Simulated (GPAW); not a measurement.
Input of a GPAW 26.7.0 run:

File run.py:

```python
from ase import Atoms
from ase.calculators.mixing import SumCalculator
from ase.filters import FrechetCellFilter
from ase.io import write
from ase.optimize import BFGS
from dftd3.ase import DFTD3
from gpaw import GPAW, PW, setup_paths

setup_paths.insert(0, '.')

atoms = Atoms(['Ba', 'Ti', 'O', 'O', 'O'],
              cell=[[3.9998, 0.0, 0.0],
                    [0.0, 3.9998, 0.0],
                    [0.0, 0.0, 4.018]],
              scaled_positions=[[0.0, 0.0, 0.0],
                                [0.5, 0.5, 0.49],
                                [0.0, 0.5, 0.517],
                                [0.5, 0.0, 0.517],
                                [0.5, 0.5, 0.019]],
              pbc=True)

calc = GPAW(mode=PW(800),
            xc='PBEsol',
            kpts={'size': (5, 5, 5), 'gamma': True},
            occupations={'name': 'fermi-dirac', 'width': 0.05},
            nbands=36,
            convergence={'density': 1e-05, 'forces': 0.0001},
            maxiter=150,
            txt='gpaw.txt')
atoms.calc = SumCalculator([calc, DFTD3(method='pbesol', damping='d3zero')])
opt = BFGS(FrechetCellFilter(atoms), trajectory='relax.traj', logfile='-')
done = opt.run(fmax=0.02, steps=60)
calc.write('gs.gpw')
write('result.traj', atoms)
print('Converged:', done)
print('Cell:', atoms.cell.cellpar().round(4))
print('Volume:', round(atoms.get_volume(), 4))
print(atoms.get_scaled_positions().round(5))
```

Potentials or basis: PAW data sets generated in the run's folder for this functional, pw.

The run is started by

```sh
$ gpaw-setup -f PBEsol Ba O Ti
$ OMP_NUM_THREADS=1 python run.py
```

Question: Estimate the band gap on the k mesh.

Answer: 2.00 eV, indirect (least direct gap 2.12 eV).

Question: Estimate the relaxed volume.

Answer: 12.57 Å³/atom.

Question: Predict the space group after relaxing (to 0.05 Å).

Answer: P4mm (No. 99).

Final structure:
```
Ba Ti O
1.0
     3.95931    0.00000    0.00000
     0.00000    3.95931    0.00000
     0.00000    0.00000    4.01074
Ba Ti O
1 1 3
Direct
  0.00000 0.00000 0.00166
  0.50000 0.50000 0.48797
  0.00000 0.50000 0.51521
  0.50000 0.00000 0.51521
  0.50000 0.50000 0.02301
```

Caveat: the real-space grid changes only in steps as the cell moves; spin-orbit coupling is left out, which moves the levels of the heavy elements; an odd mesh through Γ misses points on the zone boundary, where band edges often lie. As with any semilocal functional, this PBEsol gap is likely too small.

Run time: the PBEsol+D3 cell relaxation behind this (5 atoms in its input) took 7.8 min (wall time) on one thread of Arm Neoverse V1. The host was shared with other jobs, which can slow a run.
